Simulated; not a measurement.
## BaN₂, a database entry at a rescaled volume

```
Ba N
1.0
     3.56336    2.18351    0.00000
     3.56336   -2.18351    0.00000
     1.84615    0.00000   -6.95007
Ba N
2 4
Cartesian
  4.9480 -1.3084 -5.2125
  4.0249 1.3084 -1.7375
  3.8790 0.6389 -6.6345
  6.0170 0.6389 -3.7906
  5.0939 -0.6389 -0.3155
  2.9559 -0.6389 -3.1595
```

Level: PBEsol, no spin polarisation; 420 eV; 8×8×4 Γ-centred mesh; fermi-dirac occupations (width 0.1 eV); the program, fixed geometry.

- Electronic structure: It is a metal, with about 2.8 states/eV a cell as the mean within 0.25 eV of the Fermi level, mostly N p (81 %).
- Charges: Bader charges in e: Ba +1.30, N -0.65. In the mean Ba gives up most and N takes most.
- Formation energy: -0.67 eV an atom against the elements' usual phases (free molecules for gases, crystals otherwise, with no correction for O₂ or N₂), so it is bound against them; other compounds may still compete. Relaxing would lower it.
- Contacts: N–N at 1.21 Å: least valence density 3.46 e/Å³ and ELF 0.85 there. Ba–N at 2.64 Å: least valence density 0.25 e/Å³ and ELF 0.11 there. Both are smooth PAW fields, read partly inside the augmentation spheres.

Origin: a database entry at a rescaled volume. Caveats: many states at the Fermi level without spin polarisation, so a magnetic state may lie lower.

Cost: the run behind this (6 atoms in its input) took 58 s of wall time on one thread (processor not recorded). The program was a development build.
